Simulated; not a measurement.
TaN: the effect of functional

Crystal: TaN.

```
CELL_PARAMETERS angstrom
2.99562 0.00000 0.00000
-1.49781 2.59429 0.00000
0.00000 0.00000 2.93954
ATOMIC_POSITIONS crystal
Ta 0.00000 0.00000 0.50000
N 0.66667 0.33333 0.00000
```

The cell isn't the ideal one: volume scaled by 1.06.

Alike in all runs:

| Property | Result |
| --- | --- |
| Program | unnamed code |
| Task | single point |
| Potentials or basis | all-electron LAPW, scalar-relativistic |
| Basis error allowed | 0.001 eV/atom |
| k mesh | 10 × 10 × 9 |
| Occupations | fermi-dirac, width 0.05 eV |
| Spin | no spin polarisation |

```csv
functional,cutoff,pressure (GPa)
LDA,334 eV (chosen from the basis error),-28.3
PBEsol,335 eV (chosen from the basis error),?
r2SCAN,335 eV (chosen from the basis error),-18.5
```

What does the run with functional PBEsol give?

Pressure -22.2 GPa.

Wall times with 2 atoms in the input: PBEsol single point, 24 s; LDA single point, 26 s; r2SCAN single point, 29 s. They ran on one thread of AMD EPYC 7R13 (Zen 3). This isn't a like-for-like benchmark. The hosts were shared, and the program was a development build.
